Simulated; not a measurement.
# Two states of NiF₂

```yaml
crystal:
  lattice:
    - [4.62594, 0.00000, 3.06725]
    - [0.00000, 4.62594, 0.00000]
    - [4.62594, 0.00000, -3.06725]
  atoms:
    - { symbol: Ni, position: [0.00000, 0.00000, 0.00000] }
    - { symbol: Ni, position: [0.50000, 0.00000, 0.50000] }
    - { symbol: Ni, position: [0.00000, 0.50000, 0.50000] }
    - { symbol: Ni, position: [0.50000, 0.50000, 0.00000] }
    - { symbol: F, position: [0.15100, 0.30200, 0.15100] }
    - { symbol: F, position: [0.65100, 0.30200, 0.65100] }
    - { symbol: F, position: [0.34900, 0.80200, 0.84900] }
    - { symbol: F, position: [0.84900, 0.80200, 0.34900] }
    - { symbol: F, position: [0.34900, 0.69800, 0.34900] }
    - { symbol: F, position: [0.84900, 0.69800, 0.84900] }
    - { symbol: F, position: [0.15100, 0.19800, 0.65100] }
    - { symbol: F, position: [0.65100, 0.19800, 0.15100] }
```

Single point with r2SCAN, with U_eff = 1.73 eV on Ni d (all-electron-ortho-atomic projectors). Cutoff 500 eV, PAW datasets, 4×4×4 Γ-centred k mesh, fermi-dirac filling (width 0.1 eV).

State A: Ni1 up, Ni2 down, Ni3 up, Ni4 down (collinear spin). State B: Ni1 down, Ni2 down, Ni3 up, Ni4 up (collinear spin).

Problem. Which state is lower, and how do they differ?

Solution. State B is lower by 3.6 meV an atom at zero smearing.

```csv
state,free energy (meV/atom),largest moment in a small sphere (μB),net moment (μB/cell),gap on mesh (eV),pressure (GPa),largest force (eV/Å)
A,3.6,1.74,0.00,4.09,2.0,0.11
B,0.0,1.73,0.00,4.34,1.8,0.08
```

Origin: a database entry at a rescaled volume. Caveats: gaps of Fe, Co and Ni magnets come out low on these datasets.

Run times: of two timed runs behind this (inputs of 12 atoms), the shorter took 2.2 min of wall time and the longer 3.6 min, on 2 threads (processor not recorded). The program was a development build.
